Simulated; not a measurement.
Se on a I site in La2Ni2I

Level of theory: PBEsol, no spin polarisation, scalar-relativistic; plane waves to 420 eV (PAW set soft_2), k-mesh 3×3×3.

The relaxed host crystal (no gap at this level of theory):

```yaml
crystal:
  lattice:
    - [4.06316, 0.00000, 0.00000]
    - [-2.03158, 3.51880, 0.00000]
    - [0.00000, 0.00000, 8.69954]
  atoms:
    - { symbol: I, position: [0.66667, 0.33333, 0.50000] }
    - { symbol: La, position: [0.00000, 0.00000, 0.21094] }
    - { symbol: La, position: [0.00000, 0.00000, 0.78906] }
    - { symbol: Ni, position: [0.33333, 0.66667, 0.00000] }
    - { symbol: Ni, position: [0.66667, 0.33333, 0.00000] }
```

Supercell of 20 atoms, rows of the matrix [[0,-2,0],[-2,0,0],[0,0,-1]] times the cell vectors; Se on a I site at (0.667, 0.333, 0.500) in fractions of the cell above. Atoms are relaxed at the host's cell, from a start shaken by 0.05 Å near the defect. The cell loses 1 of its 4 I, so this is a heavily doped crystal.

Question: How does the lattice relax around the defect?

Answer: Distances from the Se atom (Å), by shell of the perfect crystal:

```
shell  perfect crystal  relaxed, charge 0
 6 La             3.44               3.33
```

```csv
charge,gap of the cell on the mesh (eV)
0,0.00
```

Formation energy of the neutral defect: -0.60 eV, taking atoms from and to the elements' standard states (no corrections for gases), so it belongs to those chemical potentials alone.

A negative value doesn't mean that the atoms enter by themselves: with the elements as reservoirs, compounds of them would form first.

Caveats: a metal with Cr, Mn, Fe, Co or Ni was run without spin, and may be magnetic; small supercell, so energies and levels can be off by tenths of an eV; one random start near the defect, so other minima are possible.

Wall times, where recorded: PBEsol single point (20 atoms), 16 s; PBEsol cell relaxation (5 atoms), 26 s; PBEsol relaxation (20 atoms), 3.2 min. They ran on 8 threads of Arm Neoverse V1. Launch command: `dft run input.yaml --threads 8 --pin off --max-ram 14336MiB --backend cpu --events-out ev --progress --plain --runs-dir out`. The times give a sense of scale, and aren't a controlled comparison. The machines were shared, and the program was a development build.
